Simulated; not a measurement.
**SrYSi₄N₇: 87Sr NMR of the central transition**

Cell: a structure deposited in the COD, ions relaxed with PBE at fixed cell.

```xyz
26
Lattice="5.9970 0.0000 0.0000 -2.9985 5.1936 0.0000 0.0000 0.0000 9.6590" Properties=species:S:1:pos:R:3 pbc="T T T"
Sr    0.0000    3.4624    3.5260
Sr    2.9985    1.7312    8.3555
Y     0.0000    3.4624    7.1199
Y     2.9985    1.7312    2.2904
Si    0.0000    1.8026    0.4534
Si    4.4359    0.9013    5.2829
Si    1.4374    4.2922    0.4534
Si    2.9985    3.3909    5.2829
Si   -1.4374    4.2922    0.4534
Si    1.5611    0.9013    5.2829
Si    0.0000    0.0000    3.0173
Si    0.0000    0.0000    7.8468
N    -1.3976    2.6555    0.9649
N     2.9985    0.1174    5.7944
N     1.3976    2.6555    0.9649
N     4.3961    2.5381    5.7944
N     0.0000    5.0762    0.9649
N     1.6009    2.5381    5.7944
N     0.0000    0.0000    1.1748
N     0.0000    0.0000    6.0043
N     2.9985    3.5997    3.5934
N    -1.6182    4.3966    8.4229
N     1.3803    0.7969    3.5934
N     0.0000    1.5939    8.4229
N     4.6167    0.7969    3.5934
N     1.6182    4.3966    8.4229
```

Atoms are numbered from 1 in the order listed; like atoms form one site, named after its first atom.

Method: Kohn–Sham DFT, PBE, plane waves and PAW, scalar-relativistic, 420 eV cutoff, Γ-centred 6×6×3 k-points, Fermi–Dirac smearing 0.02 eV.

87Sr has I = 9/2 and Q = 305.0 mb (Pyykkö 2018); at 23.5 T its Larmor frequency is ν₀ = 43.5 MHz. Only the quadrupole interaction is simulated: positions count from each site's isotropic chemical shift, and J coupling is left out, as are shift anisotropy and dipolar coupling, which fast spinning averages.

Simulated pattern of one Sr site (fast magic-angle spinning, Gaussian broadening 0.03 kHz):

offset (kHz), height and a bar:
```
  -0.5996          0 
  -0.5759          4 #
  -0.5522          6 ##
  -0.5286          6 ##
  -0.5049          6 ##
  -0.4813          7 ##
  -0.4576          7 ##
  -0.4340          7 ##
  -0.4103          8 ##
  -0.3867         17 #####
  -0.3630         70 #####################
  -0.3393         76 #######################
  -0.3157         55 #################
  -0.2920         48 ##############
  -0.2684         45 #############
  -0.2447         44 #############
  -0.2211         44 #############
  -0.1974         45 ##############
  -0.1737         48 ##############
  -0.1501         54 ################
  -0.1264         67 ####################
  -0.1028        100 ##############################
  -0.0791         78 #######################
  -0.0555          8 ##
```

Problem. Which |C_Q| and η does the pattern imply?

Solution. The pattern spans 0.497 kHz before broadening and its centre of gravity is at -0.232 kHz, which fixes P_Q; the places of the horns and steps fix η. That gives P_Q = 2.69 MHz, |C_Q| = 2.69 MHz and η = 0.00. The sign of C_Q can't be read from the pattern.

An axis of threefold or higher order runs through Sr, so V_zz lies along it and η is zero.

At this cell the PBE pressure is 8 GPa, so with PBE the cell would grow if it were relaxed. Without spin–orbit coupling (the program notes it for Sr) the gradients can shift by some per cent, and by up to a factor of two, as the program warns.

Time and hardware: the run behind this (26 atoms in its input) needed 2.3 min of wall time on one thread of Intel Xeon 6975P-C (Granite Rapids). Command: `dft run input.yaml --threads 1 --pin off --max-ram 2560MiB --backend cpu --events-out ev --progress --plain --runs-dir out`. The host was shared, so the time is rough. The program was a development build.
